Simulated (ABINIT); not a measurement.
Wanted: the native input for an ABINIT 10.8.3 (patched build) run.

* Task: single point
* Functional: LDA
* Potentials or basis: JTH PAW LDA v2.0
* Cutoff: 408 eV
* k mesh: 3 × 3 × 2
* Occupations: fermi-dirac, width 0.05 eV
* Spin: no spin polarisation
* Fine-grid cutoff: 816.342 eV

The system is Mg3Sb2.

```
CELL_PARAMETERS angstrom
4.58200 0.00000 0.00000
-2.29100 3.96813 0.00000
0.00000 0.00000 7.24400
ATOMIC_POSITIONS crystal
Sb 0.66667 0.33333 0.76500
Sb 0.33333 0.66667 0.23500
Mg 0.00000 0.00000 0.00000
Mg 0.66667 0.33333 0.37000
Mg 0.33333 0.66667 0.63000
```

The input as run:

run.abi

```
# Pseudopotentials
pp_dirpath "./"
pseudos "Sb.LDA_PW-JTH.xml, Mg.LDA_PW-JTH.xml"

# Structure
acell 4.582 4.582 7.244 Angstrom
rprim
     1.0000000000     0.0000000000     0.0000000000
    -0.5000000000     0.8660254038     0.0000000000
     0.0000000000     0.0000000000     1.0000000000
ntypat 2
znucl 51 12
natom 5
typat 1 1 2 2 2
xred
     0.6666666667     0.3333333333     0.7650000000
     0.3333333333     0.6666666667     0.2350000000
     0.0000000000     0.0000000000     0.0000000000
     0.6666666667     0.3333333333     0.3700000000
     0.3333333333     0.6666666667     0.6300000000

# Plane-wave basis
ecut 408.170794 eV
pawecutdg 30.0

# k points
kptopt 1
ngkpt 3 3 2
nshiftk 1
shiftk 0.0 0.0 0.0

# Exchange and correlation
ixc 7

# Bands and occupations
nband 36
occopt 3
tsmear 0.00183747

# SCF cycle
nstep 100
tolvrs 1.0e-9

# Output
iomode 3
prtwf 0
prtden 0
prteig 0
prtebands 0
enunit 2
```

Potentials or basis: JTH PAW LDA v2.0.

The run is started by

```sh
$ abinit run.abi > log 2>&1
```

It gave:

The largest force is 0.268 eV/Å. The band gap on the k mesh is 0.23 eV, indirect (least direct gap 1.00 eV). The valence electrons inside the program's atomic spheres are Sb 12.62; Mg 8.15, 8.22.

Caveat: the k mesh is coarse (spacing up to 0.53 Å⁻¹), so the values aren't converged; spin-orbit coupling is left out, which moves the levels of the heavy elements; an odd mesh through Γ misses points on the zone boundary, where band edges often lie.

Wall time 17 s on 1 thread of Arm Neoverse V2 (shared host), peak memory 0.1 GiB.
